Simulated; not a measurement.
A plane-wave DFT run (scalar-relativistic PAW potentials unless the input names others): input and command.

```yaml
crystal:
  lattice:
    - [5.3455585535, 0.0, 0.0]
    - [0.0, 5.2659720737, 0.0]
    - [0.0, 0.0, 5.3057653136]
  atoms:
    - { symbol: K, position: [0.0, 0.0, 0.0] }
    - { symbol: Ca, position: [0.5, 0.5, 0.5] }
    - { symbol: Cl, position: [0.0, 0.5, 0.5] }
    - { symbol: Cl, position: [0.5, 0.0, 0.5] }
    - { symbol: Cl, position: [0.5, 0.5, 0.0] }
basis:
  ecutwfc: 420
kpoints:
  mp_grid: { grid: [4, 4, 4] }
hamiltonian:
  xc: pbesol
  pseudopotentials: { kind: nc }
scf:
  occupations: { method: gaussian, width: 0.05 }
  max_iter: 75
output:
  forces: true
  eigenvalues: true
  stress: true
magnetization:
  spin_polarized: true
  spin_orbit: true
```

```bash
dft run input.yaml --threads 1 --pin off --max-ram 2560MiB --backend cpu --events-out ev --progress --plain --runs-dir out
```

Q: What will the program do with this input?

A: The program refuses it, because of spin-orbit coupling on scalar files and without noncollinear: true (magnetization: not typed → {"spin_polarized": true, "spin_orbit": true}; hamiltonian.pseudopotentials: not typed → {"kind": "nc"}). Without those keys it is accepted.

Abridged log:
```
Error: 2 input errors — fix all and re-run
  1. inconsistent input (magnetization.spin_orbit, magnetization.noncollinear): true requires noncollinear: true — spin–orbit coupling acts on 2-spinor wavefunctions; set both flags
  2. inconsistent input (magnetization.spin_orbit, hamiltonian.pseudopotentials.kind): true requires a fully-relativistic hamiltonian.pseudopotentials.kind (nc_fr or paw_fr), or kind: all_electron without datasets and paw, which then solves Dirac's equation on LAPW. paw_fr resolves this project's PAW files (source: dft) by j as it reads them
```